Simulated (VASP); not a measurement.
Runs of VASP 6.6.1 on Ba2NF. The structure is tetragonal, space group P4/mmm (No. 123). Conventional cell: a = 4.108 Å, b = 4.108 Å, c = 5.599 Å, α = 90.00°, β = 90.00°, γ = 90.00°. Ba (site symmetry 4/mmm) has 2 F at 2.80 Å and 4 N at 2.90 Å as nearest neighbours. Ba (site symmetry 4/mmm) has 2 N at 2.80 Å and 4 F at 2.90 Å as nearest neighbours. Around F (site symmetry 4/mmm) lie 6 Ba at 2.80 to 2.90 Å. Around N (site symmetry 4/mmm) lie 6 Ba at 2.80 to 2.90 Å. The cell comes from a database or a generator and needn't be the stable form of this composition.

```csv
level,pressure (GPa)
SCAN,(a)
TPSS,-0.7
PBEsol,(b)
revPBE,1.7
BLYP,2.4
```

Alike in all rows: task band structure; potentials or basis VASP PAW PBE potentials, release 64 (Ba_sv, F, N); no spin polarisation; cell as given; k mesh 5 × 5 × 4; cutoff (eV) 520; smearing fermi-dirac 0.05 eV.

Problem. Estimate the missing entries.

Solution. (a) -1.4; (b) -2.6.

Caveats: the PAW data sets were made with another functional, which shifts forces and pressure a little.

Wall time of the runs with 4 atoms in the input: revPBE band structure, 2 min; PBEsol band structure, 2.1 min; BLYP band structure, 2.5 min; TPSS band structure, 7.3 min; SCAN band structure, 8.6 min. They ran on one MPI rank of AMD EPYC 7R13 (Zen 3). This isn't a like-for-like benchmark. The hosts were shared, so the times are rough.
